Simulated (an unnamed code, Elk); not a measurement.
# Na: near-edge spectrum at the Na K edge

```xyz
2
Lattice="3.7670 0.0000 0.0000 -1.8835 3.2623 0.0000 0.0000 0.0000 6.1540" Properties=species:S:1:pos:R:3 pbc="T T T"
Na    0.0000    2.1749    1.5385
Na    1.8835    1.0874    4.6155
```

Atoms are numbered in the order listed.

The conventional cell has a = 3.767 Å, b = 3.767 Å, c = 6.154 Å, α = 90.00°, β = 90.00°, γ = 120.00°. Around Na (atom 1) lie 12 Na at 3.77 Å.

The cell is a measured one (Crystallography Open Database entry 9011000); the temperature and pressure of the measurement aren't taken into account, and nothing was relaxed.

Method: DFT, PBE, all-electron APW+lo, Dirac cores, scalar-relativistic bands (Elk 11.2.3 with local patches).

Sampling and basis: a Γ-centred 9×9×5 k mesh, Fermi–Dirac smearing of 0.272 eV, R·Kmax = 8 on the mean sphere radius, lmax = 10, no spin polarisation; Elk's stock basis has no local orbital for empty d or f shells, so empty levels can lie too high; the unnamed code's LAPW agrees with Elk's plain run of this crystal in finding no gap (where the two part, Elk's levels and gaps are left out).

The Na 1s shell is put among the bands by a local orbital, and Im ε is summed over dipole transitions between independent particles: no core hole and no many-body shifts, Lorentzian width 0.27 eV, then smoothed by a Gaussian of σ = 0.45 eV. The mean is that of the xx, yy and zz components. Energies count from the threshold (the core level to the lowest empty state), 1030 eV on the Kohn–Sham scale; measured edges lie higher. Heights depend on the basis, and the smearing of the occupations adds weight just under the threshold. Peak positions grow less certain, by 1 to 2 eV, past some 12 eV over an onset, and fine ripples come from the finite k mesh.

Question: Where do the distinct peaks (prominence of 5 units or more within the range shown) of the orientation-averaged spectrum lie (height, with the largest as 100)?

Answer: 13.0 eV (100), 15.5 eV (96).

Question: Tabulate the spectrum, scaled to 100 at the maximum of the mean.

Answer: 
| E − threshold (eV) | mean | E ∥ x | E ∥ y | E ∥ z |
| --- | --- | --- | --- | --- |
| -1.5 | 3 | 3 | 3 | 3 |
| -0.5 | 9 | 9 | 9 | 9 |
| 0.4 | 26 | 26 | 26 | 26 |
| 1.4 | 38 | 38 | 38 | 37 |
| 2.3 | 41 | 41 | 41 | 41 |
| 3.3 | 45 | 45 | 45 | 45 |
| 4.2 | 49 | 48 | 48 | 51 |
| 5.2 | 52 | 51 | 51 | 53 |
| 6.2 | 53 | 54 | 54 | 51 |
| 7.1 | 61 | 63 | 63 | 57 |
| 8.1 | 67 | 70 | 70 | 62 |
| 9.0 | 72 | 68 | 68 | 80 |
| 10.0 | 75 | 72 | 72 | 81 |
| 10.9 | 80 | 79 | 79 | 82 |
| 11.9 | 88 | 89 | 89 | 84 |
| 12.8 | 100 | 101 | 101 | 98 |
| 13.8 | 94 | 94 | 94 | 92 |
| 14.7 | 92 | 94 | 94 | 89 |
| 15.7 | 95 | 99 | 99 | 88 |
| 16.6 | 85 | 84 | 84 | 89 |
| 17.6 | 77 | 74 | 74 | 83 |

Wall time with 2 atoms in the input: unnamed code, 7 s, on one thread of Intel Xeon Platinum 8488C (Sapphire Rapids), where recorded. Some hosts were shared, and the unnamed code was a development build.
